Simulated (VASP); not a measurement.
YSe, 2 atoms in the cell. Symmetry: Fm-3m, No. 225, cubic system. The conventional cell has a = 5.703 Å, b = 5.703 Å, c = 5.703 Å, α = 90.00°, β = 90.00°, γ = 90.00°. Around Y (site symmetry m-3m) lie 6 Se at 2.85 Å. Se (site symmetry m-3m) has 6 Y at 2.85 Å as nearest neighbours. 

| Item | Value |
| --- | --- |
| Program | VASP 6.6.1 |
| Task | equation of state |
| Functional | PBEsol |
| Dispersion | D3 |
| Potentials or basis | VASP PAW PBE potentials, release 64 (Y_sv, Se) |
| Cutoff | 520 eV |
| k mesh | 10 × 10 × 10 |
| Occupations | fermi-dirac, width 0.05 eV |
| Spin | no spin polarisation |
| Hubbard terms | Y d U = 5 eV |
| Monkhorst-Pack mesh | yes |
| Further INCAR settings | ALGO = Normal; EDIFF = 1.00e-06 |

Potentials or basis: VASP PAW PBE potentials, release 64 (Y_sv, Se).

Command:

```sh
$ python run.py
```

Hardware: 1 thread of Intel(R) Xeon(R) Platinum 8488C (Sapphire Rapids) (shared host).

Question: How long does it take, and how much memory?

Answer: It took 8 min on 1 thread of Intel(R) Xeon(R) Platinum 8488C (Sapphire Rapids), with other jobs on the host, peak memory 0.25 GiB. Counts: scf iterations 13, k points 110.
